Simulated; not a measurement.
One atom moved along a line in InGaN2

Method: DFT PBEsol, scalar-relativistic, plane waves, PAW. The runs took a 420 eV cutoff, a Γ-centred 12×12×6 mesh and Gaussian smearing (0.03 eV). No spin polarisation. Energies are free energies at this smearing, counted from the undisturbed cell; pressure is positive in compression.

The undisturbed cell (relaxed at this level; it needn't be the usual structure):

```yaml
crystal:
  lattice:
    - [3.35356, 0.00000, 0.00000]
    - [-1.67678, 2.90426, 0.00000]
    - [0.00000, 0.00000, 5.49971]
  atoms:
    - { symbol: In, position: [0.00000, 0.00000, 0.99711] }
    - { symbol: Ga, position: [0.66667, 0.33333, 0.49592] }
    - { symbol: N, position: [0.66667, 0.33333, 0.14601] }
    - { symbol: N, position: [0.00000, 0.00000, 0.60256] }
```

Atom 4 (N) is moved by x along the Cartesian unit vector (0.000, 0.000, 1.000); the cell and all other atoms stay fixed.

| x (Å) | ΔE (meV/cell) | force along x on the moved atoms (eV/Å) | gap on the mesh (eV) |
| --- | --- | --- | --- |
| -0.6000 | 1363.7 | 3.43 | 0.00 |
| -0.4000 | 723.9 | 2.93 | 0.13 |
| -0.2000 | 221.2 | 1.98 | 0.25 |
| 0.0000 | 0.0 | 0.00 | 0.31 |
| 0.1000 | 77.4 | -1.64 | 0.32 |
| 0.2000 | 350.9 | -3.96 | 0.31 |
| 0.3000 | 900.7 | -7.23 | 0.29 |
| 0.4000 | 1842.5 | -11.88 | 0.25 |
| 0.5000 | 3345.6 | -18.59 | 0.20 |
| 0.6000 | 5659.9 | -28.29 | 0.12 |

Where the gap reads zero the k-mesh, chosen for the insulator, is on the coarse side.

Timing: 10 of the runs behind this (PBEsol single point; inputs of 4 atoms) took 5.9 to 11 s of wall time each (median 8 s), on one thread of Intel Xeon 6975P-C (Granite Rapids). Launch command: `dft run input.yaml --threads 1 --pin off --max-ram 2560MiB --backend cpu --events-out ev --progress --plain --runs-dir out`. The hosts were shared, so the times are rough. The program was a development build.
